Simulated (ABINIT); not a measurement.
Wanted: the native input for an ABINIT 10.8.3 (patched build) run.

```yaml
Task: equation of state
Functional: LDA
Potentials_or_basis: JTH PAW LDA v2.0
Cutoff: 707 eV
k_mesh: 7 × 7 × 7
Occupations: fermi-dirac, width 0.05 eV
Spin: no spin polarisation
Fine-grid_cutoff: 1306.15 eV
```

Crystal: Cu3Pt.

```
Pt Cu
1.0
     3.71000    0.00000    0.00000
     0.00000    3.71000    0.00000
     0.00000    0.00000    3.71000
Pt Cu
1 3
Direct
  0.00000 0.00000 0.00000
  0.50000 0.50000 0.00000
  0.50000 0.00000 0.50000
  0.00000 0.50000 0.50000
```

These files were run (other wordings do the same):

run.abi

```
# Datasets: one volume each
ndtset 7
getwfk -1
scalecart1 3*0.9795861087
scalecart2 3*0.9864848297
scalecart3 3*0.9932883884
scalecart4 3*1.0000000000
scalecart5 3*1.0066227096
scalecart6 3*1.0131594038
scalecart7 3*1.0196128224

# Pseudopotentials
pp_dirpath "./"
pseudos "Pt.LDA_PW-JTH.xml, Cu.LDA_PW-JTH.xml"

# Structure
acell 7.0108839224 7.0108839224 7.0108839224
rprim
     1.0000000000     0.0000000000     0.0000000000
     0.0000000000     1.0000000000     0.0000000000
     0.0000000000     0.0000000000     1.0000000000
ntypat 2
znucl 78 29
natom 4
typat 1 2 2 2
xred
     0.0000000000     0.0000000000     0.0000000000
     0.5000000000     0.5000000000     0.0000000000
     0.5000000000     0.0000000000     0.5000000000
     0.0000000000     0.5000000000     0.5000000000

# Plane-wave basis
ecut 26.0
pawecutdg 48.0

# k points
kptopt 1
ngkpt 7 7 7
nshiftk 1
shiftk 0.0 0.0 0.0

# Exchange and correlation
ixc 7

# Bands and occupations
nband 41
occopt 3
tsmear 0.00183747

# SCF cycle
nstep 100
tolvrs 1.0e-9

# Output
iomode 3
prtwf 1
prtden 0
prteig 0
prtebands 0
enunit 1
```

Potentials or basis: JTH PAW LDA v2.0.

Command:

```sh
$ abinit run.abi > log 2>&1
```

It gave:

```
Equilibrium volume : 11.97 Å³/atom (rough: see the caveat)
Bulk modulus       : 211 GPa (rough)
```

Caveat: pressures at fixed basis lie under the slope of the energies; the minimum lies near or beyond the end of the volumes run.

It took 14 min on 1 thread of AMD EPYC 7R43 64-Core Processor (Zen 3) (shared host), peak memory 0.18 GiB.
